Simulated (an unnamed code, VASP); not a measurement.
**Two plane-wave programs on GeSe**

```
Ge Se
1.0
     0.00000    2.96479    2.52007
     2.96479    0.00000    2.52007
     2.96479    2.96479    0.00000
Ge Se
1 1
Direct
  0.00000 0.00000 0.00000
  0.50000 0.50000 0.50000
```

Alike in both runs: task single point; functional PBE; dispersion D3(BJ); k mesh 12 × 12 × 12; occupations gaussian, width 0.03 eV; no spin polarisation.

```csv
,VASP,unnamed code
version,VASP 6.6.1,unnamed code
potentials or method,"VASP PAW PBE potentials, release 64 (Ge_d, Se)","scalar-relativistic, plane waves, PAW"
plane-wave cutoff (eV),520,420
valence electrons in the cell,20,30
```

```tsv
	VASP	unnamed code	unnamed code less VASP
gap on the k mesh at the Fermi level (eV)	none	none	-
pressure (GPa)	3.3	3.2	-0.04
largest component of the traceless stress (GPa)	18.89	18.88	-0.010
```

A gap of «none» marks a metal or a gap that the smearing closes. The two sets of potentials don't hold the same shells in valence. The unnamed code warned: «dispersion_switch_in_reach».

Caveats: pairwise dispersion overbinds metals, which lowers pressure and volume.

Cost of the runs:

- unnamed code: 3.6 s of wall time on 1 thread (processor not recorded), started by `dft run input.yaml --threads 1 --pin off --max-ram 1228MiB --backend cpu --events-out ev --progress --plain --runs-dir out`.

Each time is that of a single run on a shared host, so it is rough. A time includes anything else that the run computed. The unnamed code was a development build. These times show the scale of the cost.
